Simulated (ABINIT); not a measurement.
# SnSeS (P3m1) in ABINIT: notebook

One crystal, SnSeS, is run at these levels: LDA; tasks: single point.

Everything below comes from runs of ABINIT 10.8.3 (patched build). Logs are shortened: lines on timing, memory, paths and dates and some standing lists are left out, and cuts for length are marked. The log counts tension as positive stress, the text compression.

### 1 Starting point

It takes space group P3m1 (No. 156, trigonal). The conventional cell has a = 3.760 Å, b = 3.760 Å, c = 6.364 Å, α = 90.00°, β = 90.00°, γ = 120.00°. Sn (site symmetry 3m) has 3 S at 2.61 Å and 3 Se at 2.69 Å as nearest neighbours. Around Se (site symmetry 3m) lie 3 Sn at 2.69 Å. S (site symmetry 3m) is surrounded by 3 Sn at 2.61 Å.

The cell comes from a database or a generator and needn't be the stable form of this composition.

### 2 Single point, LDA

The input, run.abi:

```
# Pseudopotentials
pp_dirpath "./"
pseudos "Sn.upf, Se.upf, S.upf"

# Structure
acell 3*1.0
rprim
     7.1057532950     0.0000000000     0.0000000000
    -3.5528766475     6.1537628664     0.0000000000
     0.0000000000     0.0000000000    12.0262643192
ntypat 3
znucl 50 34 16
natom 3
typat 1 2 3
xred
     0.3333333333     0.6666666667     0.0076460600
     0.0000000000     0.0000000000     0.7577104000
     0.6666666667     0.3333333333     0.2346445400

# Plane-wave basis
ecut 52.0

# k points
kptopt 1
ngkpt 6 6 3
nshiftk 1
shiftk 0.0 0.0 0.0

# Exchange and correlation
ixc 7

# Bands and occupations
nband 32
occopt 3
tsmear 0.05 eV

# SCF cycle
nstep 100
tolvrs 1.0e-10

# Output
iomode 3
prtwf 0
prtden 0
prteig 0
prtebands 0
enunit 2
```

Potentials or basis: PseudoDojo NC SR LDA v0.4 stringent.

On the command line:

```sh
$ abinit run.abi > log 2>&1
```

run.abo:

```text
.Version 10.8.3 of ABINIT
 Symmetries : space group P3 m 1 (#156); Bravais hP (primitive hexag.)
================================================================================
 Values of the parameters that define the memory need of the present run
     intxc =       0    ionmov =       0      iscf =       7    lmnmax =       6
     lnmax =       6     mgfft =      80  mpssoang =       3    mqgrid =    3904
     natom =       3  nloc_mem =       1    nspden =       1   nspinor =       1
    nsppol =       1      nsym =       6    n1xccc =    2501    ntypat =       3
    occopt =       3   xclevel =       1
       mpw =        9447          nfft =      184320          nkpt =          17
================================================================================
================================================================================

--------------------------------------------------------------------------------
------------- Echo of variables that govern the present computation ------------
--------------------------------------------------------------------------------
 -outvars: echo values of preprocessed input variables --------
            acell      1.0000000000E+00  1.0000000000E+00  1.0000000000E+00 Bohr
              amu      1.18710000E+02  7.89600000E+01  3.20660000E+01
             ecut      5.20000000E+01 Hartree
           enunit           2
              ixc           7
         kptrlatt        6    0    0      0    6    0      0    0    3
          kptrlen      3.60787930E+01
            natom           3
            nband          32
            ngfft          48      48      80
             nkpt          17
            nstep         100
             nsym           6
           ntypat           3
           occopt           3
           prtden           0
        prtebands           0
           prteig           0
            prtwf           0
            rprim      7.1057532950E+00  0.0000000000E+00  0.0000000000E+00
                      -3.5528766475E+00  6.1537628664E+00  0.0000000000E+00
                       0.0000000000E+00  0.0000000000E+00  1.2026264319E+01
          spgroup         156
           tolvrs      1.00000000E-10
           tsmear      1.83746611E-03 Hartree
            typat      1  2  3
           xangst     -1.8801016070E-10  2.1709540454E+00  4.8659717035E-02
                      -1.8801015093E-10  1.0854771125E-10  4.8220879327E+00
                       1.8801013535E+00  1.0854770228E+00  1.4932837200E+00
            xcart     -3.5528771261E-10  4.1025085778E+00  9.1953538560E-02
                      -3.5528769415E-10  2.0512544585E-10  9.1124255478E+00
                       3.5528766471E+00  2.0512542890E+00  2.8218972591E+00
             xred      3.3333333330E-01  6.6666666670E-01  7.6460600000E-03
                      -3.3333336091E-11  3.3333336091E-11  7.5771040000E-01
                       6.6666666663E-01  3.3333333337E-01  2.3464454000E-01
            znucl       50.00000   34.00000   16.00000

================================================================================

 chkinp: Checking input parameters for consistency.

================================================================================
== DATASET  1 ==================================================================

--- !DatasetInfo
iteration_state: {dtset: 1, }
dimensions: {natom: 3, nkpt: 17, mband: 32, nsppol: 1, nspinor: 1, nspden: 1, mpw: 9447, }
cutoff_energies: {ecut:  52.0, pawecutdg:  -1.0, }
electrons: {nelect:   5.20000000E+01, charge:   0.00000000E+00, occopt:   3.00000000E+00, tsmear:   1.83746611E-03, }
meta: {optdriver: 0, ionmov: 0, optcell: 0, iscf: 7, paral_kgb: 0, }
...

 Exchange-correlation functional for the present dataset will be:
  LDA: Perdew-Wang 92 LSD fit to Ceperley-Alder data - ixc=7
  J.P.Perdew and Y.Wang, PRB 45, 13244 (1992)

 Real(R)+Recip(G) space primitive vectors, cartesian coordinates (Bohr,Bohr^-1):
 R(1)=  7.1057533  0.0000000  0.0000000  G(1)=  0.1407310  0.0812511  0.0000000
 R(2)= -3.5528766  6.1537629  0.0000000  G(2)=  0.0000000  0.1625022  0.0000000
 R(3)=  0.0000000  0.0000000 12.0262643  G(3)=  0.0000000  0.0000000  0.0831513
 Unit cell volume ucvol=  5.2587391E+02 bohr^3
 Angles (23,13,12)=  9.00000000E+01  9.00000000E+01  1.20000000E+02 degrees

 getcut: wavevector=  0.0000  0.0000  0.0000  ngfft=  48  48  80
         ecut(hartree)=     52.000   => boxcut(ratio)=   2.04924

--- Pseudopotential description ------------------------------------------------
- pspini: atom type   1  psp file is ./Sn.upf
12 -1012 2 -1 1608                            pspcod,pspxc,lmax,lloc,mmax
     nproj     2     2     2

- pspini: atom type   2  psp file is ./Se.upf
12 -1012 2 -1 1198                            pspcod,pspxc,lmax,lloc,mmax
     nproj     2     2     2

- pspini: atom type   3  psp file is ./S.upf
12 -1012 2 -1 1132                            pspcod,pspxc,lmax,lloc,mmax
     nproj     2     2     2

   3.22688656E+03                                ecore*ucvol(ha*bohr**3)
--------------------------------------------------------------------------------

================================================================================

--- !BeginCycle
iteration_state: {dtset: 1, }
solver: {iscf: 7, nstep: 100, nline: 4, wfoptalg: 0, }
tolerances: {tolvrs: 1.00E-10, }
...

     iter   Etot(hartree)      deltaE(h)  residm     vres2
 ETOT  1  -571.29007941780    -5.713E+02 1.206E+00 8.006E+02
 ETOT  2  -574.01319768782    -2.723E+00 1.815E-02 9.801E+02
 ETOT  3  -574.06042067369    -4.722E-02 7.769E-03 1.518E+02
 ETOT  4  -574.06614234431    -5.722E-03 1.378E-03 2.264E+01
 ETOT  5  -574.06708583844    -9.435E-04 9.254E-04 1.783E+00
 ETOT  6  -574.06714512624    -5.929E-05 2.518E-04 2.054E-02
 ETOT  7  -574.06714604347    -9.172E-07 9.760E-05 4.212E-03
 ETOT  8  -574.06714636920    -3.257E-07 4.571E-05 1.749E-04
 ETOT  9  -574.06714637261    -3.407E-09 9.670E-05 2.096E-04
 ETOT 10  -574.06714638449    -1.188E-08 1.914E-05 4.368E-07
 ETOT 11  -574.06714638451    -2.240E-11 9.804E-05 1.427E-08
 ETOT 12  -574.06714638451    -4.547E-13 1.863E-05 2.499E-09
 ETOT 13  -574.06714638451    -9.095E-13 9.349E-05 1.881E-10
 ETOT 14  -574.06714638451    -1.251E-12 1.701E-05 4.506E-11

 At SCF step   14       vres2   =  4.51E-11 < tolvrs=  1.00E-10 =>converged.

 Cartesian components of stress tensor (hartree/bohr^3)
  sigma(1 1)=  8.36074044E-05  sigma(3 2)=  0.00000000E+00
  sigma(2 2)=  8.36074047E-05  sigma(3 1)=  0.00000000E+00
  sigma(3 3)=  6.23007315E-05  sigma(2 1)=  0.00000000E+00

--- !ResultsGS
iteration_state: {dtset: 1, }
comment   : Summary of ground state results
lattice_vectors:
- [  7.1057533,   0.0000000,   0.0000000, ]
- [ -3.5528766,   6.1537629,   0.0000000, ]
- [  0.0000000,   0.0000000,  12.0262643, ]
lattice_lengths: [   7.10575,    7.10575,   12.02626, ]
lattice_angles: [ 90.000,  90.000, 120.000, ] # degrees, (23, 13, 12)
lattice_volume:   5.2587391E+02
convergence: {deltae: -1.251E-12, res2:  4.506E-11, residm:  1.701E-05, diffor: null, }
etotal    :  -5.74067146E+02
entropy   :   0.00000000E+00
fermie    :   1.68519654E-01
cartesian_stress_tensor: # hartree/bohr^3
- [  8.36074044E-05,   0.00000000E+00,   0.00000000E+00, ]
- [  0.00000000E+00,   8.36074047E-05,   0.00000000E+00, ]
- [  0.00000000E+00,   0.00000000E+00,   6.23007315E-05, ]
pressure_GPa:  -2.2509E+00
xred      :
- [  3.3333E-01,   6.6667E-01,   7.6461E-03, Sn]
- [ -3.3333E-11,   3.3333E-11,   7.5771E-01, Se]
- [  6.6667E-01,   3.3333E-01,   2.3464E-01,  S]
cartesian_forces: # hartree/bohr
- [  3.03150995E-28,   1.75024308E-28,  -6.22023620E-04, ]
- [ -7.57877486E-28,  -4.37560771E-28,   1.80046265E-03, ]
- [  4.54726492E-28,   2.62536462E-28,  -1.17843903E-03, ]
force_length_stats: {min:   6.22023620E-04, max:   1.80046265E-03, mean:   1.20030843E-03, }
...

 Integrated electronic density in atomic spheres:
 ------------------------------------------------
 Atom  Sphere_radius  Integrated_density
    1        2.00000         18.45289611
    2        2.00000         21.23033364
    3        2.00000          3.84983710
================================================================================

 ----iterations are completed or convergence reached----

 Mean square residual over all n,k,spin=   35.535E-09; max=  17.014E-06
 reduced coordinates (array xred) for    3 atoms
       0.333333333300      0.666666666700      0.007646060000
      -0.000000000033      0.000000000033      0.757710400000
       0.666666666633      0.333333333367      0.234644540000
 rms dE/dt=  8.9794E-03; max dE/dt=  1.4101E-02; dE/dt below (all hartree)
    1       0.000000000000      0.000000000000      0.007408935775
    2       0.000000000000      0.000000000000     -0.021724524360
    3       0.000000000000      0.000000000000      0.014100534513

 cartesian coordinates (angstrom) at end:
    1     -0.00000000018801     2.17095404543575     0.04865971703508
    2     -0.00000000018801     0.00000000010855     4.82208793267826
    3      1.88010135354296     1.08547702277215     1.49328372001076

 cartesian forces (hartree/bohr) at end:
    1      0.00000000000000     0.00000000000000    -0.00062202361987
    2     -0.00000000000000    -0.00000000000000     0.00180046264529
    3      0.00000000000000     0.00000000000000    -0.00117843902542
 frms,max,avg= 7.4664417E-04 1.8004626E-03   0.000E+00  0.000E+00  5.961E-06 h/b

 cartesian forces (eV/Angstrom) at end:
    1      0.00000000000000     0.00000000000000    -0.03198574057436
    2     -0.00000000000000    -0.00000000000000     0.09258351169758
    3      0.00000000000000     0.00000000000000    -0.06059777112322
 frms,max,avg= 3.8393987E-02 9.2583512E-02   0.000E+00  0.000E+00  3.065E-04 e/A
 length scales=  1.000000000000  1.000000000000  1.000000000000 bohr
              =  0.529177210544  0.529177210544  0.529177210544 angstroms
 Fermi (or HOMO) energy (hartree) =   0.16852   Average Vxc (hartree)=  -0.36477
 Eigenvalues (hartree) for nkpt=  17  k points:
 kpt#   1, nband= 32, wtk=  0.00926, kpt=  0.0000  0.0000  0.0000 (reduced coord)
  -7.41557   -5.21286   -5.21286   -5.21177   -4.57598   -2.95583   -2.95583   -2.95568
  -1.56456   -1.56456   -1.56359   -1.56359   -1.56322   -0.62010   -0.62010   -0.61866
  -0.61800   -0.61800   -0.35111   -0.28739   -0.05935    0.11899    0.11899    0.14168
   0.15130    0.15130    0.19452    0.26817    0.32854    0.32854    0.44335    0.48643
      occupation numbers for kpt#   1
   2.00000    2.00000    2.00000    2.00000    2.00000    2.00000    2.00000    2.00000
   2.00000    2.00000    2.00000    2.00000    2.00000    2.00000    2.00000    2.00000
   2.00000    2.00000    2.00000    2.00000    2.00000    2.00000    2.00000    2.00000
   1.99983    1.99983    0.00000    0.00000    0.00000    0.00000    0.00000    0.00000
 prteigrs : prtvol=0 or 1, do not print more k-points.

 Fermi (or HOMO) energy (eV) =   4.58565   Average Vxc (eV)=  -9.92598
 Eigenvalues (   eV  ) for nkpt=  17  k points:
 kpt#   1, nband= 32, wtk=  0.00926, kpt=  0.0000  0.0000  0.0000 (reduced coord)
-201.78799 -141.84927 -141.84927 -141.81959 -124.51881  -80.43234  -80.43234  -80.42817
 -42.57383  -42.57383  -42.54734  -42.54734  -42.53736  -16.87368  -16.87368  -16.83471
 -16.81653  -16.81653   -9.55419   -7.82024   -1.61487    3.23785    3.23785    3.85519
   4.11704    4.11704    5.29309    7.29734    8.94009    8.94009   12.06404   13.23634
 prteigrs : prtvol=0 or 1, do not print more k-points.

--- !EnergyTerms
iteration_state     : {dtset: 1, }
comment             : Components of total free energy in Hartree
kinetic             :  2.26816086485920E+02
hartree             :  2.63026963027813E+02
xc                  : -6.23021319929157E+01
Ewald energy        : -2.21403593846528E+02
psp_core            :  6.13623623853162E+00
local_psp           : -6.93022954285112E+02
non_local_psp       : -9.33177506556941E+01
internal            : -5.74067145027985E+02
'-kT*entropy'       : -1.35652817166091E-06
total_energy        : -5.74067146384513E+02
total_energy_eV     : -1.56211628513971E+04
band_energy         : -9.53412137694764E+01
...

 Cartesian components of stress tensor (hartree/bohr^3)
  sigma(1 1)=  8.36074044E-05  sigma(3 2)=  0.00000000E+00
  sigma(2 2)=  8.36074047E-05  sigma(3 1)=  0.00000000E+00
  sigma(3 3)=  6.23007315E-05  sigma(2 1)=  0.00000000E+00

-Cartesian components of stress tensor (GPa)         [Pressure= -2.2509E+00 GPa]
- sigma(1 1)=  2.45981476E+00  sigma(3 2)=  0.00000000E+00
- sigma(2 2)=  2.45981477E+00  sigma(3 1)=  0.00000000E+00
- sigma(3 3)=  1.83295080E+00  sigma(2 1)=  0.00000000E+00

== END DATASET(S) ==============================================================
================================================================================

 -outvars: echo values of variables after computation  --------
            acell      1.0000000000E+00  1.0000000000E+00  1.0000000000E+00 Bohr
           etotal     -5.7406714638E+02
            fcart      3.0315099457E-28  1.7502430832E-28 -6.2202361987E-04
                      -7.5787748642E-28 -4.3756077080E-28  1.8004626453E-03
                       4.5472649185E-28  2.6253646248E-28 -1.1784390254E-03
            rprim      7.1057532950E+00  0.0000000000E+00  0.0000000000E+00
                      -3.5528766475E+00  6.1537628664E+00  0.0000000000E+00
                       0.0000000000E+00  0.0000000000E+00  1.2026264319E+01
           strten      8.3607404360E-05  8.3607404722E-05  6.2300731480E-05
                       0.0000000000E+00  0.0000000000E+00  0.0000000000E+00
           xangst     -1.8801016070E-10  2.1709540454E+00  4.8659717035E-02
                      -1.8801015093E-10  1.0854771125E-10  4.8220879327E+00
                       1.8801013535E+00  1.0854770228E+00  1.4932837200E+00
             xred      3.3333333330E-01  6.6666666670E-01  7.6460600000E-03
                      -3.3333336091E-11  3.3333336091E-11  7.5771040000E-01
                       6.6666666663E-01  3.3333333337E-01  2.3464454000E-01
 Calculation completed.
```

Run time: 4.6 min. Hardware: 1 thread of Arm Neoverse V1, shared host; peak memory 0.17 GiB.

What came out:

| Item | Value |
| --- | --- |
| Free energy | -15621.1629 eV |
| Pressure | -2.3 GPa |
| Largest force | 0.093 eV/Å |
| Band gap on the k mesh | 0.83 eV, indirect (least direct gap 1.18 eV) |
| Valence electrons inside the program's atomic spheres | Sn 18.45; Se 21.23; S 3.85 |

Forces in eV/Å, atoms in the order of the input:
```
Sn   0.000  0.000 -0.032
Se   0.000  0.000  0.093
S    0.000  0.000 -0.061
```

Stress tensor (GPa, compression positive):
```
-2.46  0.00  0.00
 0.00 -2.46  0.00
 0.00  0.00 -1.83
```

Caveat: spin-orbit coupling is left out, which moves the levels of the heavy elements; an odd mesh through Γ misses points on the zone boundary, where band edges often lie.

### 3 Single point, LDA

The input, run.abi:

```
# Pseudopotentials
pp_dirpath "./"
pseudos "Sn.hgh, Se.hgh, S.hgh"

# Structure
acell 3*1.0 Angstrom
rprim
     3.7602027100     0.0000000000     0.0000000000
    -1.8801013550     3.2564310702     0.0000000000
     0.0000000000     0.0000000000     6.3640250100
ntypat 3
znucl 50 34 16
natom 3
typat 1 2 3
xred
     0.3333333333     0.6666666667     0.0076460600
     0.0000000000     0.0000000000     0.7577104000
     0.6666666667     0.3333333333     0.2346445400

# Plane-wave basis
ecut 22.0

# k points
kptopt 1
ngkpt 6 6 3
nshiftk 1
shiftk 0.0 0.0 0.0

# Exchange and correlation
ixc 7

# Bands and occupations
nband 12
occopt 3
tsmear 0.05 eV

# SCF cycle
nstep 100
tolvrs 1.0e-10

# Output
iomode 3
prtwf 0
prtden 0
prteig 0
prtebands 0
enunit 2
```

Potentials or basis: HGH LDA.

On the command line:

```sh
$ abinit run.abi > log 2>&1
```

It took 47 s on 1 thread of Intel Xeon at 2.50GHz (Skylake/Cascade Lake), shared host; peak memory 0.06 GiB.

The run converged. Its results:

```
Free energy                                           : -635.1424 eV
Largest force                                         : 0.199 eV/Å
Band gap on the k mesh                                : 0.85 eV, indirect (least direct gap 1.19 eV)
Valence electrons inside the program's atomic spheres : Sn 0.95; Se 3.25; S 3.84
```

Forces on the atoms (eV/Å):
```
Sn   0.000  0.000 -0.074
Se   0.000  0.000  0.199
S    0.000  0.000 -0.124
```

Levels at points of the mesh, in eV from the valence-band top:
```csv
k point,band 6,band 7,band 8,band 9,band 10,band 11
"(0.00, 0.00, 0.00)",-0.24,-0.03,-0.03,1.16,3.22,4.81
"(0.50, 0.00, 0.00)",-2.52,-0.98,-0.32,1.12,4.00,5.65
```

Caveat: the cutoff is too short for stress, so the log's stress isn't used; spin-orbit coupling is left out, which moves the levels of the heavy elements; an odd mesh through Γ misses points on the zone boundary, where band edges often lie; HGH potentials are hard and often keep d shells in the core, so these values are rough.

### 4 Single point, LDA

run.abi: that of step 3 with these lines changed.

```diff
@@ -5,7 +5,7 @@
 # Structure
-acell 3*1.0 Angstrom
+acell 7.105753295 7.1057532949 12.0262643192
 rprim
-     3.7602027100     0.0000000000     0.0000000000
-    -1.8801013550     3.2564310702     0.0000000000
-     0.0000000000     0.0000000000     6.3640250100
+     1.0000000000     0.0000000000     0.0000000000
+    -0.5000000000     0.8660254038     0.0000000000
+     0.0000000000     0.0000000000     1.0000000000
 ntypat 3
@@ -34,3 +34,3 @@
 occopt 3
-tsmear 0.05 eV
+tsmear 0.00183747
```

On the command line:

```sh
$ abinit run.abi > log 2>&1
```

Wall time 48 s (1 thread of Intel Xeon at 2.50GHz (Skylake/Cascade Lake), shared host); peak memory 0.07 GiB.

The run converged. Its results:

* Free energy: -635.1424 eV
* Largest force: 0.199 eV/Å
* Band gap on the k mesh: 0.85 eV, indirect (least direct gap 1.19 eV)
* Valence electrons inside the program's atomic spheres: Sn 0.95; Se 3.25; S 3.84

Forces on the atoms (eV/Å):
```
Sn   0.000  0.000 -0.074
Se   0.000  0.000  0.199
S    0.000  0.000 -0.124
```

Levels at points of the mesh, in eV from the valence-band top:
| k point | band 5 | band 6 | band 7 | band 8 | band 9 | band 10 | band 11 | band 12 |
| --- | --- | --- | --- | --- | --- | --- | --- | --- |
| (0.00, 0.00, 0.00) | -0.89 | -0.24 | -0.03 | -0.03 | 1.16 | 3.22 | 4.81 | 4.81 |
| (0.50, 0.00, 0.00) | -2.61 | -2.52 | -0.98 | -0.32 | 1.12 | 4.00 | 5.65 | 5.73 |

Caveat: the cutoff is too short for stress, so the log's stress isn't used; spin-orbit coupling is left out, which moves the levels of the heavy elements; an odd mesh through Γ misses points on the zone boundary, where band edges often lie; HGH potentials are hard and often keep d shells in the core, so these values are rough.
